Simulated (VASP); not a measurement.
Input of a VASP 6.6.1 run:

Contents of INCAR:

```
PREC     = Accurate       # precision mode
ENCUT    = 600            # plane-wave cutoff, eV
EDIFF    = 1E-7           # SCF threshold, eV
ISMEAR   = 0              # smearing method
SIGMA    = 0.03           # smearing width, eV
LREAL    = False          # projectors in reciprocal space
LASPH    = True           # aspherical terms in the spheres
NELM     = 80             # most SCF steps
ALGO     = Normal         # electronic algorithm
ISIF     = 3              # what is computed and relaxed
LWAVE    = False          # write WAVECAR
LCHARG   = False          # write CHGCAR
METAGGA  = R2SCAN         # meta-GGA
LMIXTAU  = True         
IBRION   = 2              # ionic algorithm
NSW      = 90             # ionic steps
EDIFFG   = -0.005         # ionic threshold
KPAR     = 2
```

The input KPOINTS:

```
Automatic mesh
0
Gamma
  9 9 4
```

File POSCAR:

```
GaP                                     
1.0
    3.8417188846      0.0000000000      0.0000000000
   -1.9208594423      3.3270261483      0.0000000000
    0.0000000000      0.0000000000      6.3329327300
  Ga              P             
     2     2
Direct
     0.6666666699999979    0.3333333300000021    0.5000544899999966
     0.3333333300000021    0.6666666699999979    0.0000544899999966
     0.6666666699999979    0.3333333300000021    0.8739455099999986
     0.3333333300000021    0.6666666699999979    0.3739455099999986
```

Potentials or basis: VASP PAW PBE potentials, release 64 (Ga_d, P).

Command:

```sh
$ cat potpaw_PBE.64/Ga_d/POTCAR potpaw_PBE.64/P/POTCAR > POTCAR
$ mpirun -np 2 vasp_std > vasp.out
```

(1) What does it give for the band gap on the k mesh?

Results:

(1) 1.73 eV, direct.

Caveat: the relaxation stopped at its first step, so nothing moved; an odd mesh through Γ misses points on the zone boundary, where band edges often lie.

Timing: the r2SCAN cell relaxation behind this (4 atoms in its input) took 4.5 min of wall time on 2 MPI ranks of Intel Xeon Platinum 8259CL (Skylake/Cascade Lake). The host was shared, so the time is rough.
